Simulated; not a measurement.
## ZnSiP2: experiment and calculation

**Measured values to compare with.**

“Solar energy conversion properties and defect physics of ZnSiP2”, 2015, arxiv:1506.05371 reports, for a bulk crystal of ZnSiP2: lattice constant a 5.3986 ± 0.0002 Å; lattice constant c 10.4502 ± 0.0006 Å.

How close the calculation comes is told below.

Level of theory: DFT PBE, scalar-relativistic, plane waves, PAW.

Plane waves to 420 eV, a k mesh through Γ of 8×8×8 on the computed 8-atom cell and Gaussian smearing (0.02 eV); no spin polarisation.

Relaxed structure, symmetry kept:

```cif
data_structure
_symmetry_space_group_name_H-M 'P 1'
_symmetry_Int_Tables_number 1
_cell_length_a 6.5144
_cell_length_b 6.5144
_cell_length_c 6.5144
_cell_angle_alpha 130.856
_cell_angle_beta 130.856
_cell_angle_gamma 72.042
_cell_volume 154.66
loop_
_atom_site_label
_atom_site_type_symbol
_atom_site_fract_x
_atom_site_fract_y
_atom_site_fract_z
_atom_site_occupancy
Zn1 Zn 0.00000 0.00000 0.00000 1
Zn2 Zn 0.75000 0.25000 0.50000 1
Si1 Si 0.50000 0.50000 0.00000 1
Si2 Si 0.25000 0.75000 0.50000 1
P1 P 0.37500 0.39225 0.51725 1
P2 P 0.87500 0.85775 0.48275 1
P3 P 0.60775 0.12500 0.98275 1
P4 P 0.14225 0.62500 0.01725 1
```

```json
{
  "Space group": "I-42d (No. 122)",
  "Volume per atom": "19.33 Å³",
  "Formation energy from the elements' standard states (uncorrected)": "-0.337 eV/atom",
  "Kohn–Sham band gap": "1.36 eV, direct at Γ",
  "Löwdin character of the top 1 eV of the valence band": "P 3p 83 %, unprojected 6 %",
  "Löwdin character of the lowest 1 eV of the conduction band": "Si 3p 27 %, P 3p 26 %, Si 3s 11 %, P 3s 10 %, unprojected 22 %",
  "Electron masses at the edge by Cartesian direction of the standard setting (m_e; degenerate bands sorted by energy; no spin-orbit coupling)": "x: 0.26; y: 0.26; z: 1.5",
  "Hole masses at the edge by Cartesian direction of the standard setting (m_e; degenerate bands sorted by energy; no spin-orbit coupling)": "x: 0.40; y: 0.40; z: 0.16",
  "Bulk modulus": "84 GPa",
  "Its pressure derivative": "4.5",
  "Bader charges (e)": "Zn (2 in the cell) 0.61, Si (2 in the cell) 1.88, P (4 in the cell) -1.24"
}
```

Measured lattice constant a of ZnSiP2: 5.3986 Å (the paper above). This calculation gives 5.418 Å (+0.4 %). Against the measured lattice constant c of ZnSiP2, 10.4502 Å (the paper above), the calculated 10.538 Å is off by +0.8 %. The calculation is for 0 K without zero-point motion.

Time and hardware: 11 of the runs behind this (inputs of 2 to 8 atoms) took 1.4 s to 2.8 min of wall time each (median 43 s), on 1 to 2 threads of Arm Neoverse V1 or Intel Xeon Platinum 8488C (Sapphire Rapids), where recorded. Among them: PBE cell relaxation, 43 s on 2 threads; PBE fixed-volume relaxation (4 runs), 69 to 77 s each on 2 threads; PBE single point, 2.8 min on 2 threads. Launch command of the longest: `dft run input.yaml --threads 2 --pin off --max-ram 5120MiB --backend cpu --events-out ev --progress --plain --runs-dir out`. The times give a sense of scale, and aren't a controlled comparison. Some hosts were shared, so the times are rough. The program was a development build.
